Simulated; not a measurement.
# Light or heavy electrons for an n-channel?

Plane-wave DFT, r2SCAN, scalar-relativistic PAW potentials, cutoff 500 eV, no spin-orbit coupling; no spin polarisation. Relaxed crystals whose conduction band edge is a single valley at Γ; masses by central differences along the Cartesian axes of the standard setting.

```csv
crystal,gap (eV),gap kind,m_x,m_y,m_z (mₑ)
GaAs (F-43m),0.96,direct,0.052,0.052,0.052
HgS (P3_221),1.90,indirect,0.919,0.919,0.379
GaP (P6_3mc),1.74,direct,0.134,0.134,1.12
KZnAs (P6_3/mmc),0.84,direct,0.063,0.063,0.33
NaCuTe (P4/nmm),1.23,direct,0.138,0.138,0.142
```

Take a film 5 nm thick, normal along z, current along x, at 300 K. Work out the injection velocity, the density-of-states capacitance and the confinement shift.

For a non-degenerate gas v_T = √(2k_BT/πm_x) = 5.38×10⁶ cm/s ÷ √(m_x/mₑ); one valley with both spins has C_Q = e²√(m_x m_y)/πħ² = 66.9 μF/cm² × √(m_x m_y)/mₑ; hard walls lift the first subband by ħ²π²/(2m_z t²) = 376 meV nm² ÷ (t² m_z/mₑ).
```csv
crystal,v_T (10⁷ cm/s),C_Q (μF/cm²),shift (meV)
GaAs (F-43m),2.36,3.5,289
HgS (P3_221),0.56,61.5,40
GaP (P6_3mc),1.47,9.0,13
KZnAs (P6_3/mmc),2.14,4.2,46
NaCuTe (P4/nmm),1.45,9.2,106
```

With a gate oxide of 1 nm equivalent thickness (3.45 μF/cm²), which gives the most current per gate overdrive in the ballistic limit?

The gate capacitance is the series value C_G = 1/(1/C_ox + 1/C_Q), and the current goes as C_G v_T: GaAs (F-43m) 1.00, KZnAs (P6_3/mmc) 1.00, GaP (P6_3mc) 0.90, NaCuTe (P4/nmm) 0.89, HgS (P3_221) 0.45 (relative). For an isotropic mass C_G v_T peaks where C_Q = C_ox, at about 0.05 mₑ. This measure doesn't part those within 10 % of the top value: GaAs (F-43m), KZnAs (P6_3/mmc), GaP (P6_3mc). C_Q is the degenerate value and v_T the non-degenerate one; at high drain bias only forward-going states fill, which halves C_Q, while degeneracy raises the velocity, so values within about 10 % of each other aren't ranked. Scattering and the charge centroid are left out, and so are side valleys, which confinement lifts less and can make the lowest. Compounds of alkali metals are ruled out in practice, since their ions drift in the gate field. Where the shift is under 25 meV (GaP (P6_3mc)) higher subbands (the second lies three shifts above the first) fill in part at 300 K, so C_Q is larger than given. Semilocal functionals give gaps too small and so, as a rule, masses too light.

Spin-orbit coupling, left out, matters for the members with heavy elements.

Cost: about 17 core-minutes for the runs cited, on Intel Xeon Platinum 8488C (Sapphire Rapids), Arm Neoverse V1, Arm Neoverse V2 (shared hosts).